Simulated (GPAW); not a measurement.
A run of GPAW 26.7.0:

File run.py:

```python
import numpy as np
from ase.dft.bandgap import bandgap
from ase.io import read, write
from ase.units import Ha
from gpaw import GPAW, PW
from gpaw.hybrids.energy import non_self_consistent_energy
from gpaw.new.pw.nschse import non_self_consistent_matrix_elements

atoms = read('SnS2.cif')

calc = GPAW(mode=PW(500),
            xc='MGGA_X_R2SCAN+MGGA_C_R2SCAN',
            kpts={'size': (4, 4, 3), 'gamma': True},
            occupations={'name': 'fermi-dirac', 'width': 0.05},
            nbands=24,
            convergence={'density': 1e-06, 'bands': 22},
            maxiter=100,
            txt='gpaw.txt')
atoms.calc = calc
energy = atoms.get_potential_energy()
calc.write('gs.gpw')
write('result.traj', atoms)
print(f'Energy: {energy:.6f} eV')
print('Fermi level:', round(calc.get_fermi_level(), 4), 'eV')
print(f'Gap: {bandgap(calc)[0]:.4f} eV, direct: {bandgap(calc, direct=True)[0]:.4f} eV')

calc.write('wfs.gpw', mode='all')
eps = calc.eigenvalues()
free = calc.get_potential_energy(force_consistent=True)
semilocal_x = free + calc.get_xc_difference('MGGA_X_R2SCAN')  # without correlation
exact_x = non_self_consistent_energy(calc, 'EXX').sum()
h_x = non_self_consistent_matrix_elements(GPAW('wfs.gpw').dft, 'MGGA_X_R2SCAN')
h_exx = non_self_consistent_matrix_elements(GPAW('wfs.gpw').dft, 'EXX')
shift = np.einsum('sknn->skn', h_exx - h_x).real * Ha
np.savetxt('shift.dat', shift[..., :22].reshape((-1, 22)), fmt='%.4f')
occupied = eps < calc.get_fermi_level()
for name, a in {'r2SCAN0': 0.25, 'r2SCANh': 0.1, 'r2SCAN50': 0.5}.items():
    levels = (eps + a * shift)[..., :22]
    gap = levels[~occupied[..., :22]].min() - levels[occupied[..., :22]].max()
    print(f'{name}: share {a}, energy {free + a * (exact_x - semilocal_x):.6f} eV, gap {gap:.4f} eV')
```

SnS2.cif

```cif
data_SnS2
_cell_length_a 3.63900000
_cell_length_b 3.63900000
_cell_length_c 5.86800000
_cell_angle_alpha 90.00000000
_cell_angle_beta 90.00000000
_cell_angle_gamma 120.00000000
_space_group_name_H-M_alt 'P-3m1'
_space_group_name_Hall '-P 3 2"'
_space_group_IT_number 164
loop_
_space_group_symop_operation_xyz
'x,y,z'
'-x,-y,-z'
'-y,x-y,z'
'y,-x+y,-z'
'-x+y,-x,z'
'x-y,x,-z'
'y,x,-z'
'-y,-x,z'
'x-y,-y,-z'
'-x+y,y,z'
'-x,-x+y,-z'
'x,x-y,z'
loop_
_atom_site_label
_atom_site_type_symbol
_atom_site_symmetry_multiplicity
_atom_site_Wyckoff_symbol
_atom_site_fract_x
_atom_site_fract_y
_atom_site_fract_z
_atom_site_occupancy
Sn1 Sn 1 a 0.0000000000 0.0000000000 0.0000000000 1
S1 S 2 d 0.6666666667 0.3333333333 0.7500000000 1
```

Potentials or basis: GPAW PAW data sets (gpaw-data 1.2.1), pw.

Run with:

```console
$ OMP_NUM_THREADS=1 python run.py
```

Hardware: 1 thread of Arm Neoverse V1, on a shared host.

Task: How long does it take, and how much memory?

Result: It took 2.3 min on 1 thread of Arm Neoverse V1, with other jobs on the host, peak memory 0.43 GiB. Counts: scf iterations 18, plane waves 1737, bands 24, k points 9.
